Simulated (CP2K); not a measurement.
# ZrSe2 (P-3m1) in CP2K: settings compared, part 2 of 3

CP2K 2026.2.

**3. Band structure, LDA**

zrse2_bands.inp reads:

```
&GLOBAL
  PROJECT zrse2_bands
  RUN_TYPE ENERGY_FORCE
  PRINT_LEVEL LOW
&END GLOBAL
&FORCE_EVAL
  METHOD QS
  STRESS_TENSOR ANALYTICAL
  &DFT
    BASIS_SET_FILE_NAME BASIS_MOLOPT_UZH
    POTENTIAL_FILE_NAME GTH_POTENTIALS
    &MGRID
      CUTOFF 450
      REL_CUTOFF 60
      NGRIDS 5
    &END MGRID
    &QS
      METHOD GPW
      EPS_DEFAULT 1.0E-10
    &END QS
    &KPOINTS
      SCHEME MONKHORST-PACK 8 8 5
      GAMMA_CENTERED T
      SYMMETRY T
      SYMMETRY_BACKEND SPGLIB
    &END KPOINTS
    &SCF
      SCF_GUESS ATOMIC
      EPS_SCF 1.0E-6
      MAX_SCF 100
      ADDED_MOS 15
      CHOLESKY OFF
      EPS_EIGVAL 1.0E-7
      &DIAGONALIZATION ON
        ALGORITHM STANDARD
      &END DIAGONALIZATION
      &MIXING ON
        METHOD BROYDEN_MIXING
        ALPHA 0.4
        BETA 1.5
        NBUFFER 8
      &END MIXING
      &SMEAR ON
        METHOD FERMI_DIRAC
        ELECTRONIC_TEMPERATURE [K] 580.226
      &END SMEAR
    &END SCF
    &XC
      &XC_FUNCTIONAL
        &LDA_X
        &END LDA_X
        &LDA_C_PW
        &END LDA_C_PW
      &END XC_FUNCTIONAL
    &END XC
    &PRINT
      &KPOINTS ON
      &END KPOINTS
      &MULLIKEN ON
      &END MULLIKEN
      &MO ON
        ENERGIES T
        OCCUPATION_NUMBERS T
        &EACH
          QS_SCF 0
        &END EACH
        ADD_LAST NUMERIC
      &END MO
      &BAND_STRUCTURE
        FILE_NAME bands.bs
        ADDED_MOS 6
        &KPOINT_SET
          UNITS B_VECTOR
          NPOINTS 8
          SPECIAL_POINT GAMMA 0.00000000 0.00000000 0.00000000
          SPECIAL_POINT M 0.50000000 0.00000000 0.00000000
          SPECIAL_POINT K 0.33333333 0.33333333 0.00000000
          SPECIAL_POINT GAMMA 0.00000000 0.00000000 0.00000000
          SPECIAL_POINT A 0.00000000 0.00000000 0.50000000
          SPECIAL_POINT L 0.50000000 0.00000000 0.50000000
          SPECIAL_POINT H 0.33333333 0.33333333 0.50000000
          SPECIAL_POINT A 0.00000000 0.00000000 0.50000000
        &END KPOINT_SET
        &KPOINT_SET
          UNITS B_VECTOR
          NPOINTS 8
          SPECIAL_POINT L 0.50000000 0.00000000 0.50000000
          SPECIAL_POINT M 0.50000000 0.00000000 0.00000000
        &END KPOINT_SET
        &KPOINT_SET
          UNITS B_VECTOR
          NPOINTS 8
          SPECIAL_POINT K 0.33333333 0.33333333 0.00000000
          SPECIAL_POINT H 0.33333333 0.33333333 0.50000000
        &END KPOINT_SET
      &END BAND_STRUCTURE
    &END PRINT
  &END DFT
  &SUBSYS
    &CELL
      A 3.7980000000 0.0000000000 0.0000000000
      B -1.8990000000 3.2891644836 0.0000000000
      C 0.0000000000 0.0000000000 6.1920000000
      PERIODIC XYZ
    &END CELL
    &COORD
      SCALED
      Zr  0.0000000000 0.0000000000 0.0000000000
      Se  0.6666666667 0.3333333333 0.7500000000
      Se  0.3333333333 0.6666666667 0.2500000000
    &END COORD
    &KIND Zr
      BASIS_SET TZVP-MOLOPT-PBE-GTH-q12
      POTENTIAL GTH-PADE-q12
    &END KIND
    &KIND Se
      BASIS_SET TZVP-MOLOPT-PBE-GTH-q6
      POTENTIAL GTH-PADE-q6
    &END KIND
    &PRINT
      &ATOMIC_COORDINATES ON
      &END ATOMIC_COORDINATES
      &CELL ON
      &END CELL
    &END PRINT
  &END SUBSYS
  &PRINT
    &FORCES ON
    &END FORCES
    &STRESS_TENSOR ON
    &END STRESS_TENSOR
  &END PRINT
&END FORCE_EVAL
```

Potentials or basis: GTH_POTENTIALS Zr GTH-PADE-q12, Se GTH-PADE-q6; TZVP-MOLOPT-PBE-GTH basis.

Command:

```sh
OMP_NUM_THREADS=1 cp2k.psmp -i zrse2_bands.inp -o zrse2_bands.out
```

zrse2_bands.out:

```text

 CP2K| version string:                                       CP2K version 2026.2
 CP2K| Input file name                                           zrse2_bands.inp

 GLOBAL| Force Environment number                                              1
 GLOBAL| Basis set file name                                    BASIS_MOLOPT_UZH
 GLOBAL| Potential file name                                      GTH_POTENTIALS
 GLOBAL| MM Potential file name                                     MM_POTENTIAL
 GLOBAL| Coordinate file name                                      __STD_INPUT__
 GLOBAL| Method name                                                        CP2K
 GLOBAL| Project name                                                zrse2_bands
 GLOBAL| Run type                                                   ENERGY_FORCE
 GLOBAL| FFT library                                                       FFTW3
[... 6 lines left out ...]
 GLOBAL| Total number of message passing processes                             1
 GLOBAL| Number of threads for this process                                    1
 GLOBAL| CPU model name                                                  UNKNOWN

 CELL| Volume [angstrom^3]:                                            77.351992
 CELL| Vector a [angstrom]:       3.798     0.000     0.000   |a| =     3.798000
 CELL| Vector b [angstrom]:      -1.899     3.289     0.000   |b| =     3.798000
 CELL| Vector c [angstrom]:       0.000     0.000     6.192   |c| =     6.192000
 CELL| Angle (b,c), alpha [degree]:                                    90.000000
 CELL| Angle (a,c), beta  [degree]:                                    90.000000
 CELL| Angle (a,b), gamma [degree]:                                   120.000000
 CELL| Numerically orthorhombic:                                              NO
 CELL| Periodicity                                                           XYZ

 CELL_REF| Volume [angstrom^3]:                                        77.351992
 CELL_REF| Vector a [angstrom     3.798     0.000     0.000   |a| =     3.798000
 CELL_REF| Vector b [angstrom    -1.899     3.289     0.000   |b| =     3.798000
 CELL_REF| Vector c [angstrom     0.000     0.000     6.192   |c| =     6.192000
 CELL_REF| Angle (b,c), alpha [degree]:                                90.000000
 CELL_REF| Angle (a,c), beta  [degree]:                                90.000000
 CELL_REF| Angle (a,b), gamma [degree]:                               120.000000
 CELL_REF| Numerically orthorhombic:                                          NO
 CELL_REF| Periodicity                                                       XYZ
[... 10 lines left out ...]

  Total number of            - Atomic kinds:                                   2
[... 606 lines left out ...]
 MO|     26               0.725465              19.740906               0.000000
 MO|     27               0.742127              20.194307               0.000000
 MO| Sum:                                                              24.000000
 MO| E(Fermi):            0.195485 a.u.          5.319408 eV

 [... the levels of further k-points ...]

 !-----------------------------------------------------------------------------!
                     Mulliken Population Analysis

 #  Atom  Element  Kind  Atomic population                           Net charge
       1     Zr       1         12.537404                             -0.537404
       2     Se       2          5.731297                              0.268703
       3     Se       2          5.731299                              0.268701
 # Total charge                             24.000000                  0.000000

 !-----------------------------------------------------------------------------!

 KPOINTS| Band Structure Calculation
 KPOINTS| Number of k-point sets                                               3
 KPOINTS| Number of added MOs/bands                                            6
 KPOINTS| Number of k-points in set    1                                      57
 KPOINTS| In units of b-vector [2pi/Bohr]
 KPOINTS| Special point     1       GAMMA     0.000000     0.000000     0.000000
 KPOINTS| Special point     2           M     0.500000     0.000000     0.000000
 KPOINTS| Special point     3           K     0.333333     0.333333     0.000000
 KPOINTS| Special point     4       GAMMA     0.000000     0.000000     0.000000
 KPOINTS| Special point     5           A     0.000000     0.000000     0.500000
 KPOINTS| Special point     6           L     0.500000     0.000000     0.500000
 KPOINTS| Special point     7           H     0.333333     0.333333     0.500000
 KPOINTS| Special point     8           A     0.000000     0.000000     0.500000
 KPOINTS| Number of k-points in set    2                                       9
 KPOINTS| In units of b-vector [2pi/Bohr]
 KPOINTS| Special point     1           L     0.500000     0.000000     0.500000
 KPOINTS| Special point     2           M     0.500000     0.000000     0.000000
 KPOINTS| Number of k-points in set    3                                       9
 KPOINTS| In units of b-vector [2pi/Bohr]
 KPOINTS| Special point     1           K     0.333333     0.333333     0.000000
 KPOINTS| Special point     2           H     0.333333     0.333333     0.500000

 ENERGY| Total FORCE_EVAL ( QS ) energy [hartree]            -66.319922850991873

 FORCES| Atomic forces [hartree/bohr]
 FORCES|   Atom     x               y               z               |f|
 FORCES|      1 -3.97891768E-10  8.07807161E-10  4.53596073E-09   4.62447943E-09
 FORCES|      2  1.69607471E-10 -4.68238144E-09  1.16447957E-03   1.16447957E-03
 FORCES|      3  2.28236491E-10  3.87453424E-09 -1.16448411E-03   1.16448411E-03
 FORCES| Sum    -4.78057997E-14 -4.00332787E-14 -5.95901583E-13
 FORCES| Total atomic force                                       5.99155034E-13

 STRESS| Analytical stress tensor [bar]
 STRESS|                        x                   y                   z
 STRESS|      x       -3.74403225998E+04   1.18299655605E-03   3.06226642568E-04
 STRESS|      y        1.18299655605E-03  -3.74402953207E+04   1.48886234118E-02
 STRESS|      z        3.06226642568E-04   1.48886234118E-02  -1.58881719286E+04
 STRESS| 1/3 Trace                                            -3.02562632830E+04
 STRESS| Determinant                                          -2.22716697718E+13

 STRESS| Eigenvectors and eigenvalues of the analytical stress tensor [bar]
 STRESS|                        1                   2                   3
 STRESS| Eigenvalues  -3.74403226510E+04  -3.74402952695E+04  -1.58881719286E+04
 STRESS|      x           0.999064516083      0.043244568492      0.000000014209
 STRESS|      y          -0.043244568492      0.999064516083      0.000000690819
 STRESS|      z           0.000000015679     -0.000000690788      1.000000000000
```

Results:

| Property | Result |
| --- | --- |
| Free energy | -1804.6569 eV |
| Pressure | -3.0 GPa |
| Largest force | 0.060 eV/Å |
| Band gap on the k mesh | 0.33 eV, indirect (least direct gap 0.98 eV) |
| Band gap along the path | 0.29 eV, indirect (least direct gap 0.98 eV) |
| Mulliken charges | Zr -0.54; Se +0.27 e |

Forces in eV/Å, atoms in the order of the input:
```
Zr   0.000  0.000  0.000
Se   0.000  0.000  0.060
Se   0.000  0.000 -0.060
```

Levels at the corners of the path, in eV from the valence-band top:
| point | band 9 | band 10 | band 11 | band 12 | band 13 | band 14 | band 15 | band 16 |
| --- | --- | --- | --- | --- | --- | --- | --- | --- |
| Γ | -2.75 | -0.06 | -0.06 | -0.01 | 0.98 | 0.98 | 1.50 | 4.32 |
| M | -2.72 | -2.53 | -2.16 | -1.37 | 0.48 | 2.43 | 2.77 | 4.82 |
| K | -3.60 | -2.34 | -2.34 | -1.76 | 1.61 | 2.53 | 2.53 | 4.05 |
| Γ | -2.75 | -0.06 | -0.06 | -0.01 | 0.98 | 0.98 | 1.50 | 4.32 |
| A | -2.71 | -2.13 | -0.23 | -0.23 | 0.95 | 0.95 | 1.86 | 4.74 |
| L | -2.70 | -2.56 | -1.06 | -0.98 | 0.29 | 2.43 | 2.76 | 4.48 |
| H | -3.41 | -2.40 | -2.02 | -2.02 | 1.68 | 2.13 | 2.13 | 4.91 |
| A | -2.71 | -2.13 | -0.23 | -0.23 | 0.95 | 0.95 | 1.86 | 4.74 |
| L | -2.70 | -2.56 | -1.06 | -0.98 | 0.29 | 2.43 | 2.76 | 4.48 |
| M | -2.72 | -2.53 | -2.16 | -1.37 | 0.48 | 2.43 | 2.77 | 4.82 |
| K | -3.60 | -2.34 | -2.34 | -1.76 | 1.61 | 2.53 | 2.53 | 4.05 |
| H | -3.41 | -2.40 | -2.02 | -2.02 | 1.68 | 2.13 | 2.13 | 4.91 |

Caveat: Mulliken charges move with the basis; the basis of atomic orbitals isn't converged, which shifts pressures, moduli and gaps.

[end of part 2 of 3]
